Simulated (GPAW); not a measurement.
Cu:

```
Cu
1.0
     0.00000    1.80750    1.80750
     1.80750    0.00000    1.80750
     1.80750    1.80750    0.00000
Cu
1
Direct
  0.00000 0.00000 0.00000
```

- Program: GPAW 26.7.0
- Task: relaxation of cell and atoms
- Functional: PBEsol
- Dispersion: D3
- Potentials or basis: PAW data sets generated in the run's folder for this functional
- Cutoff: 600 eV
- Basis: pw
- k mesh: 13 × 13 × 13
- Occupations: fermi-dirac, width 0.05 eV
- Spin: no spin polarisation

At the start: pressure -11.4 GPa; volume 11.81 Å³/atom.

Task: How do energy, volume and symmetry change on relaxing?

Result: Over 4 steps the energy falls by 31.5 meV/atom and the volume is 10.96 Å³/atom (-7.2 %); space group Fm-3m (No. 225, to 0.05 Å).

Step by step:
```
step  energy change (eV)  largest force (eV/Å)  pressure (GPa)  volume (Å³)
   1              0.0000                0.0000          -11.39        11.81
   2             -0.0230                0.0000           -6.48        11.39
   3             -0.0312                0.0000            0.91        10.91
   4             -0.0315                0.0000           -0.06        10.96
```

Final structure:
```
CELL_PARAMETERS angstrom
0.00000 1.76312 1.76312
1.76312 0.00000 1.76312
1.76312 1.76312 0.00000
ATOMIC_POSITIONS crystal
Cu 0.00000 0.00000 0.00000
```

Caveat: with this Cu data set, volumes or pressures lay over 1.5 % or 2 GPa off other programs in two to four cells of ten; the real-space grid changes only in steps as the cell moves; pairwise dispersion overbinds metals, which lowers pressure and volume.

Timing: the PBEsol+D3 cell relaxation behind this took 17 s (wall time) on one thread of AMD EPYC 9R45 (Zen 5). The host was shared with other jobs.
